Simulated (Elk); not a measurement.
Cu L3-edge absorption of SmCu

```
CELL_PARAMETERS angstrom
3.52158 0.00000 0.00000
0.00000 3.52158 0.00000
0.00000 0.00000 3.52158
ATOMIC_POSITIONS crystal
Sm 0.50000 0.50000 0.50000
Cu 0.00000 0.00000 0.00000
```

Atom numbers follow the list: Sm1, Cu2.

Structure from Materials Project entry mp-12586 (possibly hypothetical), not relaxed further.

Where the f shell is localised, expect the real compound to differ from this run without U.

Runs of this kind can end on a higher state of the open shell or of the magnetic order, so this needn't be the ground state of the method.

These are results of DFT, PBE, all-electron APW+lo, Dirac cores, scalar-relativistic bands with second-variational spin-orbit coupling in Elk 11.2.3 with local patches, not measurements.

Sampling and basis: a Γ-centred 9×9×9 k mesh, Fermi–Dirac smearing of 0.272 eV, R·Kmax = 8 on the mean sphere radius, lmax = 10, spin-polarised from start moments Sm1 up, magnetisation along z, ending with a spin moment of 5.93 μB in the cell; no run of a second program bears this one out, and levels, gaps and moments can depend on Elk's basis and start; Elk's second-variational spin–orbit coupling lacks p1/2 local orbitals, so p splittings of heavy atoms come out low, by 10 to 20 %.

The Cu 2p shell is put among the bands by a local orbital, and Im ε is summed over dipole transitions between independent particles: no core hole and no many-body shifts, Lorentzian width 0.27 eV, then smoothed by a Gaussian of σ = 0.45 eV. The mean is that of the xx, yy and zz components. Energies count from the threshold (the core level to the lowest empty state), 908 eV on the Kohn–Sham scale; measured edges lie higher. Transitions from the deeper spin–orbit partner start 20.2 eV higher and lie outside the range shown. Heights depend on the basis, and the smearing of the occupations adds weight just under the threshold. Peak positions grow less certain, by 1 to 2 eV, past some 12 eV over an onset, and fine ripples come from the finite k mesh.

Question: Where do the distinct peaks (prominence of 5 units or more within the range shown) of the orientation-averaged spectrum lie (height, with the largest as 100)?

Answer: 1.0 eV (100), 4.2 eV (79), 10.9 eV (70), 13.7 eV (61), 16.3 eV (64).

Question: Tabulate the spectrum, scaled to 100 at the maximum of the mean.

Answer: 
| E − threshold (eV) | mean |
| --- | --- |
| -1.4 | 11 |
| -0.4 | 43 |
| 0.6 | 95 |
| 1.6 | 90 |
| 2.6 | 73 |
| 3.6 | 75 |
| 4.6 | 76 |
| 5.6 | 58 |
| 6.6 | 35 |
| 7.5 | 28 |
| 8.5 | 33 |
| 9.5 | 49 |
| 10.5 | 67 |
| 11.5 | 65 |
| 12.5 | 55 |
| 13.5 | 60 |
| 14.5 | 57 |
| 15.5 | 59 |
| 16.5 | 64 |
| 17.5 | 56 |

The Elk run behind this (2 atoms in its input) needed 15 min of wall time on one thread (processor not recorded). Launch command: `OMP_NUM_THREADS=1 elk`.
